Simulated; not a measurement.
## Ti4PH3Se8: electrostatic potential with PBE

The system is Ti4PH3Se8, a slab with vacuum.

```
CELL_PARAMETERS angstrom
7.07200 0.00000 0.00000
-3.53600 6.12453 0.00000
0.00000 0.00000 23.14214
ATOMIC_POSITIONS crystal
Se 0.33333 0.16667 0.34569
Se 0.33333 0.66667 0.34569
Se 0.83333 0.16667 0.34569
Se 0.83333 0.66667 0.34569
Ti 0.00000 0.00000 0.41190
Ti 0.00000 0.50000 0.41190
Ti 0.50000 0.00000 0.41190
Ti 0.50000 0.50000 0.41190
Se 0.16667 0.33333 0.47811
Se 0.16667 0.83333 0.47811
Se 0.66667 0.33333 0.47811
Se 0.66667 0.83333 0.47811
P 0.95706 0.61033 0.59889
H 0.82402 0.37738 0.58819
H 0.83135 0.60508 0.64912
H 0.83333 0.66667 0.55935
```

The cell isn't the ideal one: PH3 (inverted) over a hollow site of the (0 0 1) slab of TiSe2, cut from the database cell, not relaxed.

```yaml
Program: an electronic-structure code
Task: electrostatic potential
Functional: PBE
Potentials_or_basis: built-in PAW
Cutoff: "420 eV (not typed: the program's choice for these potentials)"
k_mesh: 5 × 5 × 1
Occupations: fermi-dirac, width 0.05 eV
Spin: no spin polarisation
Boundary_along_the_surface_normal: dipole_correction
Miller: "[0, 0, 1]"
Adsorbate: PH3
Bulk_formula: TiSe2
```

```json
{"Largest force": "0.650 eV/Å", "Band gap on the k mesh": "none (metal or under the smearing width)", "Work function of the upper face": "5.14 eV", "Work function of the lower face": "5.38 eV", "Dipole across the slab": "0.057 e·Å"}
```

Forces on the atoms (eV/Å):
```
Se  -0.008  0.007 -0.212
Se   0.001 -0.007 -0.197
Se   0.005  0.001 -0.205
Se  -0.013  0.001 -0.162
Ti   0.051 -0.023  0.010
Ti  -0.015  0.027  0.012
Ti  -0.029  0.005  0.002
Ti   0.040 -0.022  0.001
Se   0.005 -0.001  0.187
Se   0.162  0.153 -0.230
Se  -0.111 -0.174 -0.208
Se  -0.043  0.012  0.173
P   -0.426 -0.242  0.427
H   -0.005  0.475  0.178
H    0.176 -0.048 -0.267
H    0.209 -0.163  0.493
```

Levels at points of the mesh, in eV from the Fermi level:
```tsv
k point	band 89	band 90	band 91	band 92	band 93	band 94	band 95	band 96
(0.00, 0.00, 0.00)	-1.08	-1.05	0.00	0.03	0.05	0.47	0.47	0.48
```

Run time: 59 s on 4 threads of Arm Neoverse V1 (shared host), peak memory 2.9 GiB.
